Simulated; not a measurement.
**What a change of settings does to a run on SnSb**

The cell is COD entry 9013158, as deposited and not checked against the literature; nothing was relaxed. It is an old determination, and later ones may differ.

First run: DFT, PBE, all-electron LAPW, scalar-relativistic.

Command: `dft run input.yaml --threads 1 --pin off --max-ram 2048MiB --backend cpu --events-out ev --progress --plain --runs-dir out` The run took 60 s on 1 thread of Intel(R) Xeon(R) Platinum 8175M CPU @ 2.50GHz (Skylake/Cascade Lake) (shared host), peak memory 0.82 GiB.

```yaml
crystal:
  lattice:
    - [2.153413929, 1.2432741116, 3.5737475825]
    - [-2.153413929, 1.2432741116, 3.5737475825]
    - [0.0, -2.4865482231, 3.5737475825]
  atoms:
    - { symbol: Sn, position: [0.0, 0.0, 0.0] }
    - { symbol: Sb, position: [0.5, 0.5, 0.5] }
kpoints:
  mp_grid: { grid: [12, 12, 12] }
scf:
  occupations: { method: gaussian, width: 0.05 }
hamiltonian:
  xc: pbe
  pseudopotentials: { kind: all_electron, lapw: { basis_error: 0.0005 } }
output:
  forces: true
  stress: true
  eigenvalues: true
```

Result: converged; pressure 1.73 GPa; 9 SCF iterations.

No spin–orbit coupling, which matters for the heavy atoms here.

The input is then changed:

```diff
@@ -8,5 +8,5 @@
     - { symbol: Sb, position: [0.5, 0.5, 0.5] }
 kpoints:
-  mp_grid: { grid: [12, 12, 12] }
+  mp_grid: { grid: [15, 15, 15] }
 scf:
   occupations: { method: gaussian, width: 0.05 }
```

(1) Predict the outcome of the changed run.

## Answers

(1) It converged; pressure 1.75 GPa; 9 SCF iterations.
